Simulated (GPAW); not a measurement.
GaP in GPAW: convergence with convergence criteria

Input of the first run (convergence criteria density=0.001 energy=0.01 eigenstates=0.0001); the others differ in this setting and in those tied to it:

The input run.py:

```python
from ase.dft.bandgap import bandgap
from ase.io import read, write
from ase.units import GPa
from gpaw import GPAW, PW

atoms = read('GaP.xyz')

calc = GPAW(mode=PW(600),
            xc='RPBE',
            kpts={'size': (6, 6, 3), 'gamma': True},
            occupations={'name': 'fermi-dirac', 'width': 0.05},
            nbands=18,
            convergence={'density': 0.001, 'energy': 0.01, 'eigenstates': 0.0001},
            maxiter=100,
            txt='gpaw.txt')
atoms.calc = calc
energy = atoms.get_potential_energy()
forces = atoms.get_forces()
stress = atoms.get_stress()
calc.write('gs.gpw')
write('result.traj', atoms)
print(f'Energy: {energy:.6f} eV')
print('Forces (eV/A):')
print(forces.round(4))
print('Stress (GPa):', (stress / GPa).round(3))
print('Fermi level:', round(calc.get_fermi_level(), 4), 'eV')
print(f'Gap: {bandgap(calc)[0]:.4f} eV, direct: {bandgap(calc, direct=True)[0]:.4f} eV')
```

Contents of GaP.xyz:

```xyz
4
Lattice="3.8417188846 0.0000000000 0.0000000000 -1.9208594423 3.3270261483 0.0000000000 0.0000000000 0.0000000000 6.3329327300" Properties=species:S:1:pos:R:3 pbc="T T T"
Ga    -0.0000000002      2.2180174323      0.0003450815
Ga     1.9208594425      1.1090087160      3.1668114465
P     -0.0000000002      2.2180174323      2.3681717595
P      1.9208594425      1.1090087160      5.5346381245
```

Potentials or basis: the program's PAW data sets (release 1.2.1) made for this functional, pw.

The run is started by

```console
$ OMP_NUM_THREADS=1 python run.py
```

Measurements of this composition are mostly on another form, of space group No. 216.

Hardware: 1 thread of Arm Neoverse V2, on a shared host.

```tsv
convergence criteria	energy less the tightest run, at zero smearing (meV/atom)	largest force (eV/Å)	SCF cycles	CPU time (s)	peak memory (GiB)
density=0.001 energy=0.01 eigenstates=0.0001	0.00	0.028	7	9.6	0.17
default	0.00	0.017	9	13	0.17
density=1e-05 energy=1e-05	0.00	0.017	10	14	0.17
density=1e-05 forces=0.0001	0.00	0.017	11	16	0.17
density=1e-06 energy=1e-06 eigenstates=1e-10	0.00	0.017	12	18	0.17
```

Against the tightest run, the energy stays within 1 meV/atom from density=0.001 energy=0.01 eigenstates=0.0001 on; the largest force stays within 0.005 eV/Å from default on. The tightest run that finished is the yardstick and may itself not be fully converged.

Caveat, for the tightest run too: an odd mesh through Γ misses points on the zone boundary, where band edges often lie.
